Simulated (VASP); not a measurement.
# CaS: G0W0 levels extrapolated to a complete basis

CaS, Fm-3m (no. 225), 2 atoms in the cell. PBE, G0W0 extrapolated in the basis; PAW potentials Ca_sv_GW, S_GW (PBE set).

GW scheme: G0W0; Iterations: 1; Response cutoff over orbital cutoff: 0.5; Orbital cutoffs (eV): (300 380 480); Frequency points: 48.

## Input

INCAR.step1:
```
PREC     = Accurate       # precision mode
ENCUT    = 300            # plane-wave cutoff, eV
ISMEAR   = 0              # smearing method
SIGMA    = 0.05           # smearing width, eV
LASPH    = T              # aspherical terms in the spheres
LREAL    = F              # projectors in reciprocal space
GGA      = PE             # functional
ALGO     = Normal         # electronic algorithm
EDIFF    = 1E-8           # SCF threshold, eV
NELM     = 150            # most SCF steps
LWAVE    = T              # write WAVECAR
LCHARG   = F              # write CHGCAR
```

INCAR.step2, as INCAR.step1 but for:
```
- ALGO = Normal
- NELM = 150
+ ALGO = Exact
+ NELM = 1
+ ISTART = 1
+ NBANDS = 544
+ LOPTICS = T
```

INCAR.step3, as INCAR.step2 but for:
```
- ALGO = Exact
- NELM = 1
- EDIFF = 1E-8
- LWAVE = T
- LOPTICS = T
+ ALGO = EVGW0
+ NBANDSGW = 12
+ ENCUTGW = 150
+ NOMEGA = 48
+ PRECFOCK = Fast
+ LWAVE = F
+ NELMGW = 1
```

INCAR.step4:
```
PREC     = Accurate       # precision mode
ENCUT    = 380            # plane-wave cutoff, eV
ISMEAR   = 0              # smearing method
SIGMA    = 0.05           # smearing width, eV
LASPH    = T              # aspherical terms in the spheres
LREAL    = F              # projectors in reciprocal space
GGA      = PE             # functional
ALGO     = Normal         # electronic algorithm
EDIFF    = 1E-8           # SCF threshold, eV
NELM     = 150            # most SCF steps
LWAVE    = T              # write WAVECAR
LCHARG   = F              # write CHGCAR
```

INCAR.step5, as INCAR.step4 but for:
```
- ALGO = Normal
- NELM = 150
+ ALGO = Exact
+ NELM = 1
+ ISTART = 1
+ NBANDS = 778
+ LOPTICS = T
```

INCAR.step6:
```
PREC     = Accurate       # precision mode
ENCUT    = 380            # plane-wave cutoff, eV
ISMEAR   = 0              # smearing method
SIGMA    = 0.05           # smearing width, eV
LASPH    = T              # aspherical terms in the spheres
LREAL    = F              # projectors in reciprocal space
GGA      = PE             # functional
ALGO     = EVGW0          # electronic algorithm
NBANDS   = 780            # bands
NBANDSGW = 12           
ENCUTGW  = 190            # cutoff of the response function
NOMEGA   = 48             # frequency points
PRECFOCK = Fast         
ISTART   = 1            
LWAVE    = F              # write WAVECAR
LCHARG   = F              # write CHGCAR
NELMGW   = 1             
```

INCAR.step7:
```
PREC     = Accurate       # precision mode
ENCUT    = 480            # plane-wave cutoff, eV
ISMEAR   = 0              # smearing method
SIGMA    = 0.05           # smearing width, eV
LASPH    = T              # aspherical terms in the spheres
LREAL    = F              # projectors in reciprocal space
GGA      = PE             # functional
ALGO     = Normal         # electronic algorithm
EDIFF    = 1E-8           # SCF threshold, eV
NELM     = 150            # most SCF steps
LWAVE    = T              # write WAVECAR
LCHARG   = F              # write CHGCAR
```

INCAR.step8, as INCAR.step7 but for:
```
- ALGO = Normal
- NELM = 150
+ ALGO = Exact
+ NELM = 1
+ ISTART = 1
+ NBANDS = 1106
+ LOPTICS = T
```

INCAR.step9:
```
PREC     = Accurate       # precision mode
ENCUT    = 480            # plane-wave cutoff, eV
ISMEAR   = 0              # smearing method
SIGMA    = 0.05           # smearing width, eV
LASPH    = T              # aspherical terms in the spheres
LREAL    = F              # projectors in reciprocal space
GGA      = PE             # functional
ALGO     = EVGW0          # electronic algorithm
NBANDS   = 1108           # bands
NBANDSGW = 12           
ENCUTGW  = 240            # cutoff of the response function
NOMEGA   = 48             # frequency points
PRECFOCK = Fast         
ISTART   = 1            
LWAVE    = F              # write WAVECAR
LCHARG   = F              # write CHGCAR
NELMGW   = 1             
```

KPOINTS:
```
k-points
0
Gamma
  2 2 2
```

POSCAR:
```
CaS
1.0
    0.0000000000      2.8430000000      2.8430000000
    2.8430000000      0.0000000000      2.8430000000
    2.8430000000      2.8430000000      0.0000000000
Ca S
1 1
Direct
    0.0000000000      0.0000000000      0.0000000000
    0.5000000000      0.5000000000      0.5000000000
```

Commands (each step's output is kept before the next begins):
```
cat potpaw_PBE.64/Ca_sv_GW/POTCAR potpaw_PBE.64/S_GW/POTCAR > POTCAR
cp INCAR.step1 INCAR
mpirun -np 4 vasp_std > vasp.out
cp INCAR.step2 INCAR
mpirun -np 4 vasp_std > vasp.out
cp INCAR.step3 INCAR
mpirun -np 4 vasp_std > vasp.out
rm WAVECAR CHG WAVEDER
cp INCAR.step4 INCAR
mpirun -np 4 vasp_std > vasp.out
cp INCAR.step5 INCAR
mpirun -np 4 vasp_std > vasp.out
cp INCAR.step6 INCAR
mpirun -np 4 vasp_std > vasp.out
rm WAVECAR CHG WAVEDER
cp INCAR.step7 INCAR
mpirun -np 4 vasp_std > vasp.out
cp INCAR.step8 INCAR
mpirun -np 4 vasp_std > vasp.out
cp INCAR.step9 INCAR
mpirun -np 4 vasp_std > vasp.out
```

## Result

- Gap on the mesh, extrapolated (eV): 3.91
- Gap at the zone centre, extrapolated (eV): 5.32
- Shift of the valence top, extrapolated (eV): -1.24
- Shift of the conduction bottom, extrapolated (eV): 0.51
- Largest miss of the line in the mesh gap (eV): 0.003

Levels against the basis:

| orbital cutoff (eV) | plane waves | bands | gap (eV) | gap at the zone centre (eV) | shift of the valence top (eV) | shift of the conduction bottom (eV) |
|---|---|---|---|---|---|---|
| 300 | 544 | 544 | 3.726 | 5.226 | -0.996 | 0.574 |
| 380 | 778 | 780 | 3.785 | 5.256 | -1.067 | 0.565 |
| 480 | 1106 | 1108 | 3.817 | 5.275 | -1.121 | 0.540 |

Limits: only the basis is extrapolated; the 2 × 2 × 2 mesh is far from converged.

VASP 6.6.1 took 56 s on 4 cores (AMD EPYC 9R45 (Zen 5)), a shared host.
